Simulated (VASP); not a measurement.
# TlCl: convergence, self-consistent run

TlCl, Pm-3m (no. 221), 2 atoms in the cell. PBE; PAW potentials Tl_d, Cl (PBE set). VASP 6.6.1.

Wanted: energy within 0.2 meV/atom; levels at the zone centre within 0.003 eV.

What the run is for: comparing ways to start.

Levels at the zone centre: counted from the valence top at that point.

POSCAR:
```
TlCl
1.0
    3.8340000000      0.0000000000      0.0000000000
    0.0000000000      3.8340000000      0.0000000000
    0.0000000000      0.0000000000      3.8340000000
Tl Cl
1 1
Direct
    0.0000000000      0.0000000000      0.0000000000
    0.5000000000      0.5000000000      0.5000000000
```

## How the run starts

| How the run starts | Energy less reference (meV/atom) | Levels at the zone centre, largest deviation (eV) | Time (s) |
|---|---|---|---|
| from scratch: 12 SCF iterations | 0.00 | 0.0000 | 6.5 |
| orbitals of a nearby geometry (ISTART 1): 12 + 8 SCF iterations (time of both runs) | 0.00 | 0.0004 | 17 |
| orbitals and density of a nearby geometry: 12 + 12 SCF iterations (time of both runs) | 0.00 | 0.0002 | 18 |
| density of a nearby geometry (ICHARG 1): 12 + 12 SCF iterations (time of both runs) | 0.00 | 0.0002 | 18 |
| orbitals in the old basis (ISTART 2), symmetry off: 12 + 10 SCF iterations (time of both runs) | 0.18 | 0.0004 | 51 |

Chosen: from scratch: 12 SCF iterations; no other choice that stays within half of the tolerance saves 30 % of the time.

The chosen settings are those of the reference run.

Values of the reference run: Levels at the zone centre: 0, 0, 9.349 eV from the valence top at Gamma.

## The input

INCAR:
```
SYSTEM = TlCl
ALGO = Normal ; EDIFF = 1E-6
EFERMI = MIDGAP ; ENCUT = 400
GGA = PE ; GGA_COMPAT = .False.
ISIF = 2 ; ISMEAR = 0
LASPH = .True. ; LCHARG = .False.
LREAL = .False. ; LWAVE = .False.
NELM = 120 ; PREC = Accurate
SIGMA = 0.03
```

KPOINTS:
```
k-points
0
Gamma
  6 6 6
```

Commands:
```
cat potpaw_PBE.64/Tl_d/POTCAR potpaw_PBE.64/Cl/POTCAR > POTCAR
mpirun -np 1 vasp_std > vasp.out
```

The chosen input took VASP 6.6.1 6.5 s on 1 core (Intel Xeon Platinum 8488C (Sapphire Rapids)), a shared host.

## An input that fails: restart asked without its files

VASP's message: ERROR: charge density could not be read from file CHGCAR for ICHARG>10.

Changes against the starting input:
```
- NELM = 120
+ NELM = 60
+ ICHARG = 11
```
